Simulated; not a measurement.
The cell is Cu3SbSe4 (started from an entry of an open crystallographic database); cell and atoms were relaxed with r2SCAN. Cu has 4 Se at 2.41 Å; Cu has 4 Se at 2.40 Å; Sb has 4 Se at 2.60 Å; Se has 3 Cu at 2.40–2.41 Å and 1 Sb at 2.60 Å.

Space group I-42m (No. 121). a = 5.661 Å, b = 5.661 Å, c = 11.296 Å, α = 90.00°, β = 90.00°, γ = 90.00°
```csv
atom,site,symmetry,x,y,z
Cu,2b,-42m,0.5000,0.5000,0.0000
Cu,4d,-4..,0.0000,0.5000,0.2500
Sb,2a,-42m,0.0000,0.0000,0.0000
Se,8i,..m,0.2349,0.2349,0.3665
```

The questions ask for values computed with a plane-wave code on this geometry. The values are computed, non-magnetic, and not measurements.

Problem. What gap does PBE give, and where are the band edges?

Solution. PBE gives no gap: the lowest nominally empty band dips 0.51 eV below the top of the last filled one (its bottom at X–P (0.40 of the way from X), the top at Γ), so the cell is a metal or semimetal at this level.

Problem. How does the gap change from PBE to PBE+SOC (6×6×6)?

Solution. With PBE+SOC the bands overlap by 0.52 eV (counted from 1, band 136 peaks at Γ and band 137 bottoms out at X–P (0.40 of the way from X)): no gap.

Problem. Estimate the gap with r2SCAN on 6×6×6.

Solution. With r2SCAN the bands overlap by 0.43 eV (counted from 1, band 68 peaks at Γ and band 69 bottoms out at X): no gap.

Only the levels marked +SOC include spin-orbit coupling.

Timing: 5 timed runs behind this (inputs of 8 atoms) took 30 s to 2.6 min of wall time each (median 39 s), on 2 threads of AMD EPYC 7R13 (Zen 3), plus one NVIDIA H100 GPU for one of the runs. Of these: PBE band structure, 37 s on 2 threads; r2SCAN relaxation, 2.6 min on 2 threads. Each time covers all that its run computed. The hosts were shared with other jobs. The program was a development build.
